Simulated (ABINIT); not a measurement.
# PIr2 (Fm-3m) in ABINIT: further runs, part 2 of 2

ABINIT 10.8.3 (patched build). The steps go on from the part before.

## 3. Single point, PBE

run.abi reads:

```
pp_dirpath "./"
pseudos "Ir.GGA_PBE-JTH.xml, P.GGA_PBE-JTH.xml"

acell 3*1.0
rprim
     0.0000000000     5.2298170499     5.2298170499
     5.2298170499     0.0000000000     5.2298170499
     5.2298170499     5.2298170499     0.0000000000
ntypat 2
znucl 77 15
natom 3
typat 1 1 2
xred
     0.7500000000     0.7500000000     0.7500000000
     0.2500000000     0.2500000000     0.2500000000
     0.0000000000     0.0000000000     0.0000000000

ecut 20.0
pawecutdg 40.0

kptopt 1
ngkpt 3 3 3
nshiftk 1
shiftk 0.0 0.0 0.0

ixc 11

nband 22
occopt 3
tsmear 0.05 eV

nstep 100
tolvrs 1.0e-9

iomode 3
prtwf 0
prtden 0
prteig 0
prtebands 0
enunit 1
```

Potentials or basis: JTH PAW PBE v2.0.

Started as:

```sh
abinit run.abi > log 2>&1
```

run.abo:

```text
.Version 10.8.3 of ABINIT
 Symmetries : space group Fm -3 m (#225); Bravais cF (face-center cubic)
================================================================================
 Values of the parameters that define the memory need of the present run
     intxc =       0    ionmov =       0      iscf =      17    lmnmax =      18
     lnmax =       6     mgfft =      30  mpssoang =       3    mqgrid =    3001
     natom =       3  nloc_mem =       2    nspden =       1   nspinor =       1
    nsppol =       1      nsym =      48    n1xccc =       1    ntypat =       2
    occopt =       3   xclevel =       2
       mpw =        1236          nfft =       27000          nkpt =           4
 PAW method is used; the additional fine FFT grid is defined by:
   mgfftf=        45    nfftf =     91125
================================================================================
================================================================================

--------------------------------------------------------------------------------
------------- Echo of variables that govern the present computation ------------
--------------------------------------------------------------------------------
 -outvars: echo values of preprocessed input variables --------
            acell      1.0000000000E+00  1.0000000000E+00  1.0000000000E+00 Bohr
              amu      1.92220000E+02  3.09737620E+01
             ecut      2.00000000E+01 Hartree
           enunit           1
              ixc          11
         kptrlatt        3    0    0      0    3    0      0    0    3
          kptrlen      2.21882346E+01
            natom           3
            nband          22
            ngfft          30      30      30
          ngfftdg          45      45      45
             nkpt           4
            nstep         100
             nsym          48
           ntypat           2
           occopt           3
        pawecutdg      4.00000000E+01 Hartree
         pawxcdev           0
           prtden           0
        prtebands           0
           prteig           0
            prtwf           0
            rprim      0.0000000000E+00  5.2298170499E+00  5.2298170499E+00
                       5.2298170499E+00  0.0000000000E+00  5.2298170499E+00
                       5.2298170499E+00  5.2298170499E+00  0.0000000000E+00
          spgroup         225
           tolvrs      1.00000000E-09
           tsmear      1.83746611E-03 Hartree
            typat      1  1  2
           useylm           1
           xangst      4.1512499972E+00  4.1512499972E+00  4.1512499972E+00
                       1.3837499991E+00  1.3837499991E+00  1.3837499991E+00
                       0.0000000000E+00  0.0000000000E+00  0.0000000000E+00
            xcart      7.8447255748E+00  7.8447255749E+00  7.8447255748E+00
                       2.6149085249E+00  2.6149085249E+00  2.6149085249E+00
                       0.0000000000E+00  0.0000000000E+00  0.0000000000E+00
             xred      7.5000000000E-01  7.5000000000E-01  7.5000000000E-01
                       2.5000000000E-01  2.5000000000E-01  2.5000000000E-01
                       0.0000000000E+00  0.0000000000E+00  0.0000000000E+00
            znucl       77.00000   15.00000

================================================================================

 chkinp: Checking input parameters for consistency.

================================================================================
== DATASET  1 ==================================================================

--- !DatasetInfo
iteration_state: {dtset: 1, }
dimensions: {natom: 3, nkpt: 4, mband: 22, nsppol: 1, nspinor: 1, nspden: 1, mpw: 1236, }
cutoff_energies: {ecut:  20.0, pawecutdg:  40.0, }
electrons: {nelect:   3.50000000E+01, charge:   0.00000000E+00, occopt:   3.00000000E+00, tsmear:   1.83746611E-03, }
meta: {optdriver: 0, ionmov: 0, optcell: 0, iscf: 17, paral_kgb: 0, }
...

 Exchange-correlation functional for the present dataset will be:
[... 105 lines left out ...]
    2        2.51066         13.76199682
    3        1.60765          1.54704596

================================================================================

 ----iterations are completed or convergence reached----

 Mean square residual over all n,k,spin=   10.350E-07; max=  55.530E-06
 reduced coordinates (array xred) for    3 atoms
       0.750000000000      0.750000000000      0.750000000000
       0.250000000000      0.250000000000      0.250000000000
       0.000000000000      0.000000000000      0.000000000000
 rms dE/dt=  4.3931E-30; max dE/dt=  8.4145E-30; dE/dt below (all hartree)
    1       0.000000000000      0.000000000000     -0.000000000000
    2       0.000000000000     -0.000000000000      0.000000000000
    3       0.000000000000      0.000000000000      0.000000000000

 cartesian coordinates (angstrom) at end:
    1      4.15124999718230     4.15124999718230     4.15124999718230
    2      1.38374999906077     1.38374999906077     1.38374999906077
    3      0.00000000000000     0.00000000000000     0.00000000000000

 cartesian forces (hartree/bohr) at end:
    1     -0.00000000000000     0.00000000000000    -0.00000000000000
    2      0.00000000000000    -0.00000000000000     0.00000000000000
    3     -0.00000000000000     0.00000000000000     0.00000000000000
 frms,max,avg= 6.7651339E-31 1.2737524E-30   0.000E+00  0.000E+00  0.000E+00 h/b

 cartesian forces (eV/Angstrom) at end:
    1     -0.00000000000000     0.00000000000000    -0.00000000000000
    2      0.00000000000000    -0.00000000000000     0.00000000000000
    3     -0.00000000000000     0.00000000000000     0.00000000000000
 frms,max,avg= 3.4787717E-29 6.5498983E-29   0.000E+00  0.000E+00  0.000E+00 e/A
 length scales=  1.000000000000  1.000000000000  1.000000000000 bohr
              =  0.529177210544  0.529177210544  0.529177210544 angstroms
 Fermi (or HOMO) energy (eV) =  14.23448   Average Vxc (eV)= -12.48462
 Eigenvalues (   eV  ) for nkpt=   4  k points:
 kpt#   1, nband= 22, wtk=  0.03704, kpt=  0.0000  0.0000  0.0000 (reduced coord)
 -35.71746  -35.71746  -35.71746  -35.43625  -35.43625  -35.43625   -0.89447    5.99807
   5.99807    5.99807    7.65531    7.65531   13.04187   13.04187   13.04187   14.03553
  15.22471   15.22471   18.02745   18.02751   18.02942   18.58664
 prteigrs : prtvol=0 or 1, do not print more k-points.

--- !EnergyTerms
iteration_state     : {dtset: 1, }
comment             : Components of total free energy in Hartree
kinetic             :  2.22524275567181E+01
hartree             :  2.41324489986766E+01
xc                  : -9.56349757333665E+00
Ewald energy        : -1.39047410580521E+02
psp_core            :  8.63237009151713E+00
local_psp           : -8.38652854678517E+01
PAW spherical_terms :  1.66558944111146E+01
internal            : -1.60803052563683E+02
'-kT*entropy'       : -3.03150551338899E-04
total_energy        : -1.60803355714234E+02
total_energy_eV     : -4.37568222198990E+03
...

--- !EnergyTermsDC
iteration_state     : {dtset: 1, }
comment             : '"Double-counting" decomposition of free energy'
band_energy         : -8.19739041251624E+00
Ewald energy        : -1.39047410580521E+02
psp_core            :  8.63237009151713E+00
xc_dc               : -2.23240385895530E+01
PAW spherical_terms :  1.33422865823226E-01
internal            : -1.60803046625250E+02
'-kT*entropy'       : -3.03150551338899E-04
total_energy_dc     : -1.60803349775801E+02
total_energy_dc_eV  : -4.37568206039690E+03
...

--- !EnergyTermsWithPAWCore
iteration_state     : {dtset: 1, }
comment             : 'Components of total free energy, including PAW core contributions'
Total energy        : -3.59979194522699E+04
Total energy DC     : -3.59979194463315E+04
Total energy (eV)   : -9.79553290267429E+05
Total energy DC (eV): -9.79553290105836E+05
...

 Cartesian components of stress tensor (hartree/bohr^3)
  sigma(1 1)= -3.14164386E-04  sigma(3 2)=  0.00000000E+00
  sigma(2 2)= -3.14164386E-04  sigma(3 1)=  0.00000000E+00
  sigma(3 3)= -3.14164386E-04  sigma(2 1)=  0.00000000E+00

-Cartesian components of stress tensor (GPa)         [Pressure=  9.2430E+00 GPa]
- sigma(1 1)= -9.24303536E+00  sigma(3 2)=  0.00000000E+00
- sigma(2 2)= -9.24303536E+00  sigma(3 1)=  0.00000000E+00
- sigma(3 3)= -9.24303536E+00  sigma(2 1)=  0.00000000E+00

== END DATASET(S) ==============================================================
================================================================================

 -outvars: echo values of variables after computation  --------
            acell      1.0000000000E+00  1.0000000000E+00  1.0000000000E+00 Bohr
           etotal     -1.6080334978E+02
            fcart     -3.3519800351E-31  6.0335640631E-31 -1.2737524133E-30
                       5.6983660596E-31 -7.0391580736E-31  1.0391138109E-30
                      -2.3463860245E-31  1.0055940105E-31  2.3463860245E-31
            rprim      0.0000000000E+00  5.2298170499E+00  5.2298170499E+00
                       5.2298170499E+00  0.0000000000E+00  5.2298170499E+00
                       5.2298170499E+00  5.2298170499E+00  0.0000000000E+00
           strten     -3.1416438647E-04 -3.1416438647E-04 -3.1416438647E-04
                       0.0000000000E+00  0.0000000000E+00  0.0000000000E+00
           xangst      4.1512499972E+00  4.1512499972E+00  4.1512499972E+00
                       1.3837499991E+00  1.3837499991E+00  1.3837499991E+00
                       0.0000000000E+00  0.0000000000E+00  0.0000000000E+00
             xred      7.5000000000E-01  7.5000000000E-01  7.5000000000E-01
                       2.5000000000E-01  2.5000000000E-01  2.5000000000E-01
                       0.0000000000E+00  0.0000000000E+00  0.0000000000E+00
 Calculation completed.
```

Run time: 9.5 s. Hardware: 1 thread of Arm Neoverse V1, shared host; peak memory 0.12 GiB.

Results:

```
Free energy                                           : -4375.6821 eV
Pressure                                              : 9.2 GPa
Band gap on the k mesh                                : none (metal or under the smearing width)
Valence electrons inside the program's atomic spheres : Ir 13.76; P 1.55
```

Levels at points of the mesh, in eV from the Fermi level:
| k point | band 15 | band 16 | band 17 | band 18 | band 19 | band 20 |
| --- | --- | --- | --- | --- | --- | --- |
| (0.00, 0.00, 0.00) | -1.19 | -0.20 | 0.99 | 0.99 | 3.79 | 3.79 |

Caveat: the k mesh is coarse (spacing up to 0.66 Å⁻¹), so the values aren't converged. Spin-orbit coupling is left out, which matters for the levels of Ir.

## 4. Single point, r2SCAN

run.abi reads:

```
# Pseudopotentials
pp_dirpath "./"
pseudos "Ir.GGA_PBE-JTH.xml, P.GGA_PBE-JTH.xml"

# Structure
acell 3.9138360339 3.9138360339 3.9138360339 Angstrom
rprim
     0.0000000000     0.7071067812     0.7071067812
     0.7071067812     0.0000000000     0.7071067812
     0.7071067812     0.7071067812     0.0000000000
ntypat 2
znucl 77 15
natom 3
typat 1 1 2
xred
     0.7500000000     0.7500000000     0.7500000000
     0.2500000000     0.2500000000     0.2500000000
     0.0000000000     0.0000000000     0.0000000000

# Plane-wave basis
ecut 24.0
pawecutdg 46.0

# k points
kptopt 1
ngkpt 6 6 6
nshiftk 1
shiftk 0.0 0.0 0.0

# Exchange and correlation
ixc -497498
usekden 1
pawxcdev 0

# Bands and occupations
nband 22
occopt 3
tsmear 0.05 eV

# SCF cycle
nstep 100
tolvrs 1.0e-7

# Output
iomode 3
prtwf 0
prteig 0
prtebands 0
enunit 1
prtden 1
prtvha 1
prtvclmb 1
prtpot 1
```

Started as:

```sh
abinit run.abi > log 2>&1
```

Wall time 93 s (1 thread of Arm Neoverse V1, shared host); peak memory 0.18 GiB.

Results (log left out):

```yaml
Free_energy: -1791.8288 eV
Pressure: 3.5 GPa
Band_gap_on_the_k_mesh: none (metal or under the smearing width)
Valence_electrons_inside_the_program's_atomic_spheres: Ir 13.81; P 1.53
```

Levels at points of the mesh, in eV from the Fermi level:
```tsv
k point	band 14	band 15	band 16	band 17	band 18	band 19	band 20	band 21	band 22
(0.00, 0.00, 0.00)	-0.82	-0.82	0.62	1.57	1.57	4.50	4.50	4.52	5.08
(0.50, 0.00, 0.00)	-3.14	-3.14	-2.87	-2.87	-2.78	3.92	4.45	4.45	8.46
(0.50, 0.50, 0.00)	-2.78	-2.78	-1.05	-1.05	-0.32	1.42	1.68	5.54	6.80
```

Caveat: totals of a meta-GGA on PAW files have another zero than those of a GGA; the PAW data sets were made with another functional, which shifts forces and pressure a little.

## 5. Single point, PBEsol

run.abi reads:

```
pp_dirpath "./"
pseudos "Ir.GGA_PBE-JTH.xml, P.GGA_PBE-JTH.xml"

acell 7.3960782007 7.3960782007 7.3960782007
rprim
     0.0000000000     0.7071067812     0.7071067812
     0.7071067812     0.0000000000     0.7071067812
     0.7071067812     0.7071067812     0.0000000000
ntypat 2
znucl 77 15
natom 3
typat 1 1 2
xred
     0.7500000000     0.7500000000     0.7500000000
     0.2500000000     0.2500000000     0.2500000000
     0.0000000000     0.0000000000     0.0000000000

ecut 20.0
pawecutdg 40.0

kptopt 1
ngkpt 5 5 5
nshiftk 1
shiftk 0.0 0.0 0.0

ixc -116133

nband 22
occopt 3
tsmear 0.00183747

nstep 100
tolvrs 1.0e-9

iomode 3
prtwf 0
prtden 0
prteig 0
prtebands 0
enunit 1
```

Started as:

```sh
abinit run.abi > log 2>&1
```

Wall time 24 s (1 thread of Arm Neoverse V1, shared host); peak memory 0.12 GiB.

The run converged. Its results:

```yaml
Free_energy: -4379.3825 eV
Pressure: 0.6 GPa
Band_gap_on_the_k_mesh: none (metal or under the smearing width)
Valence_electrons_inside_the_program's_atomic_spheres: Ir 13.76; P 1.53
```

Levels at points of the mesh, in eV from the Fermi level:
```tsv
k point	band 14	band 15	band 16	band 17	band 18	band 19	band 20	band 21
(0.00, 0.00, 0.00)	-0.42	-0.42	0.51	1.74	1.74	4.56	4.56	4.56
```

Caveat: the k mesh is coarse (spacing up to 0.39 Å⁻¹), so the values aren't converged; the PAW data sets were made with another functional, which shifts forces and pressure a little. The run has no spin-orbit coupling, so splittings on Ir are missing.

## 6. Single point, LDA

run.abi reads:

```
# Pseudopotentials
pp_dirpath "./"
pseudos "Ir.LDA_PW-JTH.xml, P.LDA_PW-JTH.xml"

# Structure
acell 3.9138360339 3.9138360339 3.9138360339 Angstrom
rprim
     0.0000000000     0.7071067812     0.7071067812
     0.7071067812     0.0000000000     0.7071067812
     0.7071067812     0.7071067812     0.0000000000
ntypat 2
znucl 77 15
natom 3
typat 1 1 2
xred
     0.7500000000     0.7500000000     0.7500000000
     0.2500000000     0.2500000000     0.2500000000
     0.0000000000     0.0000000000     0.0000000000

# Plane-wave basis
ecut 20.0
pawecutdg 40.0

# k points
kptopt 1
ngkpt 3 3 3
nshiftk 1
shiftk 0.0 0.0 0.0

# Exchange and correlation
ixc 7

# Bands and occupations
nband 22
occopt 3
tsmear 0.05 eV

# SCF cycle
nstep 100
tolvrs 1.0e-9

# Output
iomode 3
prtwf 0
prtden 0
prteig 0
prtebands 0
```

Potentials or basis: JTH PAW LDA v2.0.

Started as:

```sh
abinit run.abi > log 2>&1
```

Run time: 5.2 s. Hardware: 1 thread of Arm Neoverse V1, shared host; peak memory 0.11 GiB.

The run converged. Its results:

```yaml
Free_energy: -4393.7764 eV
Pressure: -4.2 GPa
Band_gap_on_the_k_mesh: none (metal or under the smearing width)
Valence_electrons_inside_the_program's_atomic_spheres: Ir 13.77; P 1.56
```

Levels at points of the mesh, in eV from the Fermi level:
```csv
k point,band 14,band 15,band 16,band 17,band 18,band 19,band 20,band 21
"(0.00, 0.00, 0.00)",-1.19,-1.19,-0.29,0.95,0.95,3.77,3.77,3.77
```

Caveat: the k mesh is coarse (spacing up to 0.66 Å⁻¹), so the values aren't converged. Spin-orbit coupling is left out, which matters for the levels of Ir.

## 7. Summary

```tsv
level	potentials or basis	k mesh	cutoff (eV)	fine-grid cutoff	mesh quality	gap on the mesh (eV)	pressure (GPa)
PBEsol	JTH PAW PBE v2.0	10 × 10 × 10	544	1088.46 eV	not flagged	none	0.3
PBE	JTH PAW PBE v2.0	3 × 3 × 3	544	1088.46 eV	coarse	none	9.2
r2SCAN	JTH PAW PBE v2.0	6 × 6 × 6	653	1251.72 eV	not flagged	none	3.5
PBEsol	JTH PAW PBE v2.0	5 × 5 × 5	544	1088.46 eV	coarse	none	0.6
LDA	JTH PAW LDA v2.0	3 × 3 × 3	544	1088.46 eV	coarse	none	-4.2
```

Alike in all rows: task single point; no spin polarisation; cell as given; smearing fermi-dirac 0.05 eV.

Caveats: some runs use coarse meshes; the PAW data sets were made with another functional, which shifts forces and pressure a little (some runs); totals of a meta-GGA on PAW files have another zero than those of a GGA (some runs).

Total energies depend on the potentials used, so only differences within one code and one set of settings carry meaning.
